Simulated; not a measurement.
Sn on a Ti site in BaTiO3, calculated

Computed with a plane-wave PAW code (scalar-relativistic, PAW set soft_2): PBE, no spin polarisation, 420 eV cutoff, k-mesh 2×2×2 shifted by half a step.

The relaxed host crystal (Kohn–Sham gap 2.39 eV):

```yaml
crystal:
  lattice:
    - [3.97250, 0.00000, 0.00000]
    - [0.00000, 2.89044, 2.91539]
    - [0.00000, -2.89044, 2.91539]
  atoms:
    - { symbol: Ba, position: [0.00000, 0.00828, 0.00828] }
    - { symbol: Ti, position: [0.50000, 0.52446, 0.52446] }
    - { symbol: O, position: [0.50000, 0.97317, 0.48994] }
    - { symbol: O, position: [0.50000, 0.48994, 0.97317] }
    - { symbol: O, position: [0.00000, 0.48406, 0.48406] }
```

Supercell of 30 atoms, rows of the matrix [[-1,-1,-1],[1,-1,-1],[0,-2,1]] times the cell vectors; Sn on a Ti site at (0.500, 0.524, 0.524) in fractions of the cell above. Atoms are relaxed at the host's cell. The cell loses 1 of its 6 Ti, so this is a heavily doped crystal.

Distances from the Sn atom (Å), by shell of the perfect crystal:

```csv
shell,perfect crystal,"relaxed, charge 0"
2 O,1.85,2.07
2 O,2.00,2.06
2 O,2.27,2.14
```

```tsv
charge	gap of the cell on the mesh (eV)	carriers
0	2.68	none in the bands
```

On this mesh the host's own supercell has a gap of 2.59 eV.

Formation energy of the neutral defect: 4.76 eV, taking atoms from and to the elements' standard states (no corrections for gases), so it belongs to those chemical potentials alone.

Caveats: semilocal functionals make gaps too small, which shifts levels too; small supercell, so energies and levels can be off by tenths of an eV; the atoms kept the symmetry of the start, so a distorted state could lie lower.

Tin largely removes the polar off-centring at the site it takes over. The Sn–O distances, spread from 1.85 to 2.27 Å around the original Ti site, draw together to 2.06–2.14 Å. Ti(IV) gains energy by moving off-centre because its empty 3d states mix with O 2p. Sn(IV), with a filled 4d shell, lacks this driving force, and its larger radius opposes the shortest contacts. The spread that remains probably reflects the polar surroundings.

The absence of carriers fits isovalent substitution. The slightly wider gap suggests that Sn interrupts the Ti 3d network forming the conduction-band edge, without placing its own 5s-derived states below that edge.

The large positive formation energy mainly reflects titanium's stronger affinity for oxygen when the metals are exchanged as elements. It is no sign of poor solubility, and barium titanate and stannate are in fact known to form solid solutions. Whether Sn also weakens the polar displacements of the neighbouring Ti atoms can't be read from its own bond lengths.

Run times: 4 of the runs behind this (inputs of 5 to 30 atoms) took 4 to 31 s of wall time each, on 8 threads of Intel Xeon Platinum 8259CL (Skylake/Cascade Lake). Among them: PBE single point (30 atoms), 4 s; PBE cell relaxation (5 atoms), 15 s; PBE relaxation (30 atoms), 31 s. Launch command: `dft run input.yaml --threads 8 --pin off --max-ram 16384MiB --backend cpu --events-out ev --progress --plain --runs-dir out`. The times give a sense of scale, and aren't a controlled comparison. The machines were shared, so the times are rough. The program was a development build.
